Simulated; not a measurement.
Crystal: CuI.

```
I Cu
1.0
     4.31000    0.00000    0.00000
    -2.15500    3.73257    0.00000
     0.00000    0.00000    7.09000
I Cu
2 2
Direct
  0.66667 0.33333 0.88500
  0.33333 0.66667 0.38500
  0.66667 0.33333 0.50000
  0.33333 0.66667 0.00000
```

Measurements of this composition are mostly on another form, of space group No. 216.

* Program: an electronic-structure code
* Task: single point
* Functional: PBE
* Potentials or basis: built-in PAW
* Cutoff: 420 eV (not typed: the program's choice for these potentials)
* k mesh: 7 × 7 × 4
* Occupations: fermi-dirac, width 0.05 eV
* Spin: no spin polarisation

On this cell: pressure -0.4 GPa; largest force 0.146 eV/Å; band gap on the k mesh 1.10 eV, direct.

The same run follows on a disturbed copy (atoms moved at random, drawn with an rms of 0.05 Å):

```
CELL_PARAMETERS angstrom
4.31000 0.00000 0.00000
-2.15500 3.73257 0.00000
0.00000 0.00000 7.09000
ATOMIC_POSITIONS crystal
I 0.64888 0.31921 0.88776
I 0.32416 0.66750 0.38292
Cu 0.66339 0.32588 0.49708
Cu 0.34177 0.67623 0.00209
```

**Question.** What changes?

**Answer.** The energy moves by +6.0 meV/atom; pressure -0.2 GPa; largest force 0.432 eV/Å; band gap on the k mesh 1.11 eV, direct.

Forces in eV/Å, atoms in the order of the input:
```
I    0.119  0.296 -0.291
I    0.104 -0.102 -0.050
Cu  -0.107  0.072  0.196
Cu  -0.116 -0.266  0.146
```

Stress tensor (GPa, compression positive):
```
-0.50 -0.04 -0.19
-0.04  0.71 -0.20
-0.19 -0.20 -0.90
```

Caveats: odd divisions of the mesh miss points on the zone boundary, where band edges often lie, so the gap on the mesh can be too wide; spin-orbit coupling is left out, which moves the levels of the heavy elements.

Of two timed runs behind this (PBE single point; inputs of 4 atoms), the shorter took 4.6 s of wall time and the longer 20 s, on 2 threads of Arm Neoverse V2. Launch command: `dft run input.yaml --threads 2 --pin off --max-ram 5120MiB --backend cpu --events-out ev --progress --plain --runs-dir out`. The hosts were shared with other jobs. The program was a development build.
